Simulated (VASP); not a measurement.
The system is PdPt.

```
Pt Pd
1.0
     1.38340    0.79871    4.56037
    -1.38340    0.79871    4.56037
     0.00000   -1.59741    4.56037
Pt Pd
1 1
Direct
  0.50000 0.50000 0.50000
  0.00000 0.00000 0.00000
```

The cell comes from a database or a generator and needn't be the stable form of this composition.

| Item | Value |
| --- | --- |
| Program | VASP 6.6.1 |
| Task | single point |
| Functional | PBEsol |
| Potentials or basis | VASP PAW PBE potentials, release 64 (Pt, Pd) |
| Cutoff | 520 eV |
| k mesh | 11 × 11 × 11 |
| Occupations | fermi-dirac, width 0.05 eV |
| Spin | no spin polarisation |

On this cell: pressure -6.2 GPa; largest force under 0.003 eV/Å; band gap on the k mesh none (metal or under the smearing width).

The same run follows on a disturbed copy (atoms moved at random, drawn with an rms of 0.05 Å):

```
Pt Pd
1.0
     1.38340    0.79871    4.56037
    -1.38340    0.79871    4.56037
     0.00000   -1.59741    4.56037
Pt Pd
1 1
Direct
  0.50149 0.49910 0.50495
  0.98729 0.01005 0.00339
```

**Question.** What changes?

**Answer.** The energy (extrapolated to zero smearing) moves by +2.0 meV/atom; pressure -6.1 GPa; largest force 0.246 eV/Å; band gap on the k mesh none (metal or under the smearing width).

Forces on the atoms (eV/Å):
```
Pt  -0.087  0.000 -0.230
Pd   0.087  0.000  0.230
```

Stress tensor (GPa, compression positive):
```
-5.58 -0.04  0.06
-0.04 -5.58 -0.03
 0.06 -0.03 -7.01
```

Caveats: the PAW data sets were made with another functional, which shifts forces and pressure a little.

Of two timed runs behind this (PBEsol single point; inputs of 2 atoms), the shorter took 64 s of wall time and the longer 3.8 min, on one MPI rank of Intel Xeon 6975P-C (Granite Rapids). Launch command: `mpirun -np 1 vasp_std > vasp.out`. The hosts were shared with other jobs.
